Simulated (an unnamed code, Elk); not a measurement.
# CdS at several volumes, all electrons

```xyz
2
Lattice="0.0000 2.9430 2.9430 2.9430 0.0000 2.9430 2.9430 2.9430 0.0000" Properties=species:S:1:pos:R:3 pbc="T T T"
Cd    0.0000    0.0000    0.0000
S     4.4144    4.4144    4.4144
```

Atoms are numbered in the order listed.

Conventional cell: a = 5.886 Å, b = 5.886 Å, c = 5.886 Å, α = 90.00°, β = 90.00°, γ = 90.00°. Cd (atom 1) has 4 S at 2.55 Å as nearest neighbours. S (atom 2) is surrounded by 4 Cd at 2.55 Å.

Structure from Materials Project entry mp-2469 (possibly hypothetical), not relaxed further.

Method: DFT, PBE, all-electron APW+lo, Dirac cores, scalar-relativistic bands in Elk 11.2.3 with local patches.

Sampling and basis: a Γ-centred 7×7×7 k mesh, Fermi–Dirac smearing of 0.0272 eV, R·Kmax = 8 on the mean sphere radius, lmax = 10, no spin polarisation; local orbitals for empty d or f shells were added to the species files; the unnamed code's LAPW agrees with Elk's plain run of this crystal within 0.15 eV in the gap (where the two part, Elk's levels and gaps are left out).

Sphere radii are held at Cd 2.40, S 2.03 bohr in all runs.

| run | gap on the k mesh (eV) | sphere charge Cd1 (e) | sphere charge S2 (e) |
| --- | --- | --- | --- |
| V/V(cell) = 0.94 | ? | 46.257 | 14.027 |
| V/V(cell) = 0.96 | ? | 46.239 | 14.015 |
| V/V(cell) = 0.98 | 1.13 | 46.222 | 14.003 |
| V/V(cell) = 0.99 | 1.10 | 46.214 | 13.997 |
| V/V(cell) = 1 | 1.08 | 46.206 | 13.992 |
| V/V(cell) = 1.01 | 1.06 | 46.199 | 13.986 |
| V/V(cell) = 1.02 | 1.04 | 46.192 | 13.981 |
| V/V(cell) = 1.04 | ? | 46.178 | 13.971 |
| V/V(cell) = 1.06 | 0.95 | 46.165 | 13.962 |

What belongs in the row "V/V(cell) = 0.96", column "gap on the k mesh (eV)"?

1.17.

Fill in "gap on the k mesh (eV)" for the row "V/V(cell) = 0.94".

1.21.

Fill in "gap on the k mesh (eV)" for the row "V/V(cell) = 1.04".

0.99.

Wall-clock times with 2 atoms in the input: unnamed code, 16 s on one thread (processor not recorded). Each time covers all that its run computed. Some hosts were shared with other jobs. The unnamed code was a development build.
